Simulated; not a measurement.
**AlCu: a faulty run and its cure**

Someone meant to compute AlCu with PBE, plane waves and PAW and wrote this input.

```yaml
crystal:
  lattice:
    - [6.0326693261, -2.0525, 0.0]
    - [6.0326693261, 2.0525, 0.0]
    - [-3.9605040429, 0.0, 5.6660371475]
  atoms:
    - { symbol: Al, position: [4.0524, 0.0, 2.833] }
    - { symbol: Al, position: [-1.5082, 0.0, 4.8331] }
    - { symbol: Al, position: [9.613, 0.0, 0.8329] }
    - { symbol: Al, position: [1.5316, 0.0, 4.4025] }
    - { symbol: Al, position: [6.5732, 0.0, 1.2635] }
    - { symbol: Cu, position: [0.0, 0.0, 0.0] }
    - { symbol: Cu, position: [2.0115, 0.0, 1.5412] }
    - { symbol: Cu, position: [6.0934, 0.0, 4.1249] }
    - { symbol: Cu, position: [-0.4513, 0.0, 2.5271] }
    - { symbol: Cu, position: [8.5561, 0.0, 3.139] }
basis:
  ecutwfc: 420
kpoints:
  mp_grid: { grid: [6, 6, 6] }
hamiltonian:
  xc: pbe
scf:
  occupations: { method: gaussian, width: 0.1 }
  max_iter: 67
output:
  forces: true
  stress: true
  eigenvalues: true
```

Command:

```bash
dft run input.yaml --threads 2 --pin off --max-ram 5120MiB --backend cpu --events-out ev --progress --plain --runs-dir out
```

The program printed (HF is the Harris–Foulkes energy, dr2 the density residual in eV):

```text
Pseudopotential: Al, paw, valence charge 3, recommended cutoff 420 eV (normal)
Pseudopotential: Cu, paw, valence charge 19, recommended cutoff 420 eV (normal)
Crystal: 10 atoms, lattice volume = 140.314 Å³
Basis set: ecut = 420 eV, 2765 PW (Γ), exchange–correlation on 90×90×96 points (8 copies of the dense FFT grid, shifted against one another)
Bands: 66, of which v1, the nominal top of the filled ones, is band 55 counted from 1 (54 counted from 0)
Symmetry: 1 space group operations
Space group: P1 (ITA 1), of the structure as read, at distance tolerance 5.2e-5 Å
k-points: 112 of 216 (time reversal used)
Initial density: superposition of atomic densities, corrected by the library's trained network
SCF iter   1: HF=-90848.647413 eV  Δρ=6.39e0  dr2=9.87e4
SCF iter   2: HF=-74769.336523 eV  Δρ=5.94e0  dr2=6.93e4
SCF iter   3: HF=-40914.302556 eV  Δρ=2.49e0  dr2=9.64e3
automatic band count: iteration 3 solves 65 bands in place of 66: the levels show a gap, and the empty bands left out lie too high to hold charge; the band table lists the bands solved (type scf.n_extra_bands for more)
SCF iter   4: HF=-36570.165386 eV  Δρ=1.59e0  dr2=3.15e3
automatic band count: iteration 4 solves 66 bands in place of 65: the levels no longer show a gap clear of their residuals, so the SCF keeps every band
   ...
SCF iter  20: HF=-34829.118989 eV  Δρ=1.63e-5  dr2=2.90e-7
SCF iter  21: HF=-34829.118989 eV  Δρ=1.64e-5  dr2=3.70e-7
SCF iter  22: F=-34829.118989 eV  HF=-34829.118989 eV  Δρ=5.26e-6  dr2=2.60e-8
Error: refused after 22 iterations: one_centre_occupation = 4.00e0 (threshold 2.00e0); read on the Cu atom at site 5 (counted from 0), in its partial waves of l = 1. The loop had accepted its state. The figure is how many electrons the atom's PAW partial-wave expansion lays in one spin orbital inside its sphere …
```

Problem. Which fault does the input hold?
A. No empty bands beside a smearing
B. A smearing wider than the gap allows
C. A smearing that washes the moments out
D. Starting moments without spin polarisation
E. Cartesian positions typed as fractional ones

Solution. E. The positions, taken modulo the cell, no longer form the crystal. The cure is fractional positions.

The change to the input (which also takes the mesh and iteration limit of the reference run):

```diff
 crystal:
   atoms:
-    - { symbol: Al, position: [4.0524, 0.0, 2.833] }
-    - { symbol: Al, position: [-1.5082, 0.0, 4.8331] }
-    - { symbol: Al, position: [9.613, 0.0, 0.8329] }
-    - { symbol: Al, position: [1.5316, 0.0, 4.4025] }
-    - { symbol: Al, position: [6.5732, 0.0, 1.2635] }
+    - { symbol: Al, position: [0.5, 0.5, 0.5] }
+    - { symbol: Al, position: [0.155, 0.155, 0.853] }
+    - { symbol: Al, position: [0.845, 0.845, 0.147] }
+    - { symbol: Al, position: [0.382, 0.382, 0.777] }
+    - { symbol: Al, position: [0.618, 0.618, 0.223] }
-    - { symbol: Cu, position: [2.0115, 0.0, 1.5412] }
-    - { symbol: Cu, position: [6.0934, 0.0, 4.1249] }
-    - { symbol: Cu, position: [-0.4513, 0.0, 2.5271] }
-    - { symbol: Cu, position: [8.5561, 0.0, 3.139] }
+    - { symbol: Cu, position: [0.256, 0.256, 0.272] }
+    - { symbol: Cu, position: [0.744, 0.744, 0.728] }
+    - { symbol: Cu, position: [0.109, 0.109, 0.446] }
+    - { symbol: Cu, position: [0.891, 0.891, 0.554] }
 kpoints:
-  mp_grid: { grid: [6, 6, 6] }
+  mp_grid: { grid: [10, 10, 10] }
 scf:
-  max_iter: 67
```

The mended run converges, with a pressure of 0.67 GPa, a largest force of 0.591 eV/Å, no gap.

The mended run took 44 s on 2 threads of Intel(R) Xeon(R) 6975P-C (Granite Rapids), on a shared host, peak memory 1.7 GiB.